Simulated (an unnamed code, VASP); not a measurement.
# Two plane-wave programs on MgO2

INCAR

```
PREC = Accurate
ENCUT = 600
EDIFF = 1E-7
ISMEAR = -1
SIGMA = 0.05
LREAL = F
LASPH = T
NELM = 100
ALGO = Fast
ISIF = 3
LWAVE = F
LCHARG = F
IBRION = 2
NSW = 60
EDIFFG = -0.005
```

KPOINTS

```
regular mesh
0
Gamma
  6 6 6
```

Contents of POSCAR:

```
MgO2
1.0
    4.8286124700      0.0000000000      0.0000000000
    0.0000000000      4.8286124700      0.0000000000
    0.0000000000      0.0000000000      4.8286124700
Mg O
4 8
Direct
    0.0000000000      0.0000000000      0.0000000000
    0.5000000000      0.0000000000      0.5000000000
    0.5000000000      0.5000000000      0.0000000000
    0.0000000000      0.5000000000      0.5000000000
    0.5894244400      0.9105755600      0.0894244400
    0.9105755600      0.0894244400      0.5894244400
    0.0894244400      0.5894244400      0.9105755600
    0.4105755600      0.4105755600      0.4105755600
    0.5894244400      0.5894244400      0.5894244400
    0.9105755600      0.4105755600      0.0894244400
    0.0894244400      0.9105755600      0.4105755600
    0.4105755600      0.0894244400      0.9105755600
```

File input.yaml:

```yaml
crystal:
  lattice:
    - [4.82861247, 0.0, 0.0]
    - [0.0, 4.82861247, 0.0]
    - [0.0, 0.0, 4.82861247]
  atoms:
    - { symbol: Mg, position: [0.0, 0.0, 0.0] }
    - { symbol: Mg, position: [0.5, 0.0, 0.5] }
    - { symbol: Mg, position: [0.5, 0.5, 0.0] }
    - { symbol: Mg, position: [0.0, 0.5, 0.5] }
    - { symbol: O, position: [0.58942444, 0.91057556, 0.08942444] }
    - { symbol: O, position: [0.91057556, 0.08942444, 0.58942444] }
    - { symbol: O, position: [0.08942444, 0.58942444, 0.91057556] }
    - { symbol: O, position: [0.41057556, 0.41057556, 0.41057556] }
    - { symbol: O, position: [0.58942444, 0.58942444, 0.58942444] }
    - { symbol: O, position: [0.91057556, 0.41057556, 0.08942444] }
    - { symbol: O, position: [0.08942444, 0.91057556, 0.41057556] }
    - { symbol: O, position: [0.41057556, 0.08942444, 0.91057556] }
hamiltonian:
  xc: lda
  pseudopotentials: { kind: paw }
kpoints:
  mp_grid: { grid: [6, 6, 6] }
scf:
  occupations: { method: fermi_dirac, width: 0.05 }
output:
  forces: true
  stress: true
  write_density: true
  write_potential: true
  elf: true
  volumetric_format: npy
relax:
  f_tol: 0.01
  max_steps: 40
  cell: { stress_tol: 0.05 }
```

The cell is a database's computed one.

Alike in both runs: task relaxation of cell and atoms; functional LDA; k mesh 6 × 6 × 6; occupations fermi-dirac, width 0.05 eV; no spin polarisation.

|  | VASP | unnamed code |
| --- | --- | --- |
| version | VASP 6.6.1 | unnamed code |
| potentials or method | VASP PAW LDA potentials, release 64 (Mg, O) | unnamed-code PAW |
| plane-wave cutoff (eV) | 600 | 420 |
| valence electrons in the cell | 56 | 88 |

|  | VASP | unnamed code | unnamed code less VASP |
| --- | --- | --- | --- |
| gap on the k mesh at the Fermi level, each at its own relaxed structure (eV) | 4.03 | 4.13 | +0.095 |
| relaxed volume (Å³/atom) | 8.99 | 9.07 | +0.081 |
| relaxed cell length with the largest relative difference (Å) | 4.760 | 4.774 | +0.0143 |
| energy change over the relaxation (meV/atom) | -9 | -7 | +1.5 |

The two sets of potentials don't hold the same shells in valence.

Caveats: the plane-wave basis is chosen anew once the cell has moved, so the energies of steps on either side of that aren't comparable (unnamed code); the pressure holds a Pulay correction of +1.2 GPa for the finite cutoff (unnamed code); the PAW data sets come from PBE, with cores solved anew for the run's functional, which leaves a small shift of forces and pressure (unnamed code). A k mesh can miss the band edges. A hybrid or GW would open this gap; LDA tends to underestimate it.

Cost of the runs:

|  | VASP | unnamed code |
| --- | --- | --- |
| wall time | not given | 15 s |
| run on | 1 core | 4 threads |
| processor | Intel Xeon 6975P-C (Granite Rapids) | Arm Neoverse V2 |
| launch command | `mpirun -np 1 vasp_std > vasp.out` | `dft run input.yaml --threads 4 --pin off --max-ram 11264MiB --backend cpu --events-out ev --progress --plain --runs-dir out` |

Each time is that of a single run on a shared host, so it is rough. The unnamed code's time covers its whole relaxation, of 7 steps. The unnamed code was a development build. These times show the scale of the cost.
